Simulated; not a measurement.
This is a single-point calculation with the program on SrTiO3 (I4/mcm) from a database of computed structures; the level of theory is HSE06. Cell and atoms come from a relaxation with r2SCAN.

Input file:
```yaml
crystal:
  lattice:
    - [-2.7589050186, 2.7589050186, 3.9136137928]
    - [2.7589050186, -2.7589050186, 3.9136137928]
    - [2.7589050186, 2.7589050186, -3.9136137928]
  atoms:
    - { symbol: Sr, position: [0.75, 0.25, 0.5] }
    - { symbol: Sr, position: [0.25, 0.75, 0.5] }
    - { symbol: Ti, position: [0.0, 0.0, 0.0] }
    - { symbol: Ti, position: [0.5, 0.5, 0.0] }
    - { symbol: O, position: [0.7669008901, 0.2669008901, 0.0338017802] }
    - { symbol: O, position: [0.2669008901, 0.2330991099, 0.5] }
    - { symbol: O, position: [0.7330991099, 0.7669008901, 0.5] }
    - { symbol: O, position: [0.2330991099, 0.7330991099, 0.9661982198] }
    - { symbol: O, position: [0.75, 0.75, 0.0] }
    - { symbol: O, position: [0.25, 0.25, 0.0] }
kpoints:
  mp_grid: { grid: [4, 4, 4] }
  band_path:
    path:
      - [0.0, 0.0, 0.0]
      - [0.0, 0.0, 0.5]
      - [0.25, 0.25, 0.25]
      - [0.0, 0.5, 0.0]
      - [0.5, 0.5, -0.5]
      - [0.3742388936, 0.6257611064, -0.3742388936]
      - [-0.3742388936, 0.3742388936, 0.3742388936]
      - [-0.2484777872, 0.2484777872, 0.5]
      - [0.5, 0.5, -0.2484777872]
      - [-0.005208, 0.005208, 0.0]
    npoints: 1
hamiltonian:
  xc: hse06
scf:
  occupations: { method: fixed }
  n_extra_bands: 6
output:
  forces: true
  stress: true
  eigenvalues: true
```

It took 98 s on 1 × NVIDIA H100 80GB HBM3 with 2 threads of AMD EPYC 7R13 Processor (Zen 3), on a shared host, load about 1.4 per core; peak host memory 2.5 GiB.

Main lines of the log:
```
scf.n_extra_bands = 6 over 40 filled bands (N_el = 80.0): the run solves 46 bands
Pseudopotential: Sr, paw, valence charge 10, recommended cutoff 420 eV (normal)
Pseudopotential: Ti, paw, valence charge 12, recommended cutoff 420 eV (normal)
Pseudopotential: O, paw, valence charge 6, recommended cutoff 420 eV (normal)
Functional definition: HSE06
Crystal: 10 atoms, lattice volume = 119.155 Å³
Basis set: ecut = 420 eV, 2285 PW (Γ)
Symmetry: 16 space group operations
Space group: I4/mcm (ITA 140)
k-points: 13 of 64
Exchange kernel: α = 0.2500, screened, ω = 0.2079 Å⁻¹, Wigner–Seitz truncation, v(0) = 1046.0141 eV·Å³, q-mesh 4×4×4
hybrid outer 1: dexx = +6.660e-2 eV, tail = 2.02e-4 eV
hybrid outer 2: dexx = +7.347e-6 eV, tail = 7.63e-8 eV, Δε = 3.84e-3 eV, ΔF = 1.28e-3 eV/Å
Free energy (F): -15512.390979 eV
Fermi energy:    8.904001 eV
--- Per-component energies (eV) ---
  E_band       = -583.563964
  E_kinetic    = 2100.469532
  E_local      = -4735.440301
  E_nonlocal   = 681.711055
  E_hartree    = 1650.623921
  E_xc         = -796.699659
  E_vxc        = -912.572602
  E_exx        = -243.506106
  E_paw        = -8382.555683
  E_vpaw       = -531.983608
  E_ewald      = -5785.760755
  E_core_change = -1.247866
--- Forces (eV/Å), atoms counted from 1 ---
  atom   1  Sr      0.00000      0.00000      0.00000
  atom   2  Sr      0.00000      0.00000      0.00000
  atom   3  Ti      0.00000      0.00000      0.00000
  atom   4  Ti      0.00000      0.00000      0.00000
  atom   5  O     -0.01268    -0.01268      0.00000
  atom   6  O       0.01268    -0.01268      0.00000
  atom   7  O     -0.01268      0.01268      0.00000
  atom   8  O       0.01268      0.01268      0.00000
  atom   9  O       0.00000      0.00000      0.00000
  atom  10  O       0.00000      0.00000      0.00000
--- Stress (GPa, compression-positive) ---
       -1.776328       0.000000       0.000000
        0.000000      -1.776328       0.000000
        0.000000       0.000000      -1.824705
  P = ⅓ Tr σ = -1.7925 GPa (-17.925 kbar)
```

The file bands.tsv (bands near the Fermi energy, numbered from 0, rounded):
```tsv
# k_distance	band_35	band_36	band_37	band_38	band_39	band_40	band_41	band_42	band_43
# fermi_ev = 8.904001
# [0, 0, 0] at k_distance = 0.000000
# [0, 0, 0.5] at k_distance = 0.805190
# [0.25, 0.25, 0.25] at k_distance = 1.206557
# [0, 0.5, 0] at k_distance = 1.775912
# [0.5, 0.5, -0.5] at k_distance = 2.472518
# [0.3742388936, 0.6257611064, -0.3742388936] at k_distance = 2.758929
# [-0.3742388936, 0.3742388936, 0.3742388936] at k_distance = 3.741076
# [-0.2484777872, 0.2484777872, 0.5] at k_distance = 4.027487
# [0.5, 0.5, -0.2484777872] at k_distance = 5.009633
# [-0.005208, 0.005208, 0] at k_distance = 5.908808
# levels_relative_to = fermi_ev
0.000	-0.337	-0.337	-0.074	0.000	0.000	3.387	3.387	3.399	5.682
0.805	-1.649	-1.577	-0.758	-0.754	-0.062	3.554	5.407	5.434	5.448
1.207	-1.527	-1.394	-1.394	-0.646	-0.646	4.567	4.567	5.440	5.440
1.776	-1.017	-0.862	-0.862	-0.644	-0.644	5.005	5.005	5.050	5.050
2.473	-1.630	-1.630	-0.727	-0.727	-0.078	3.573	5.377	5.377	5.561
2.759	-1.539	-1.487	-1.255	-1.003	-0.299	4.148	5.153	5.218	5.518
3.741	-1.539	-1.487	-1.255	-1.003	-0.299	4.148	5.153	5.218	5.518
4.027	-1.481	-1.395	-1.384	-0.637	-0.626	4.554	4.592	5.432	5.473
5.010	-1.481	-1.395	-1.384	-0.637	-0.626	4.554	4.592	5.432	5.473
5.909	-0.338	-0.337	-0.074	0.000	0.000	3.387	3.388	3.400	5.683
```
In order the rows are Γ, X, P, N, M, S, S₀, R, G, Γ–X (0.01).

HSE06 gives a direct gap of 3.39 eV at Γ. The mean pressure is -1.8 GPa (compression positive), so HSE06 would shrink the cell's volume. The stress of a hybrid is loosely converged here.

(Simulation; spin polarisation is off.)

The meshes of the hybrids are coarse, so their gaps aren't converged to the digits shown.
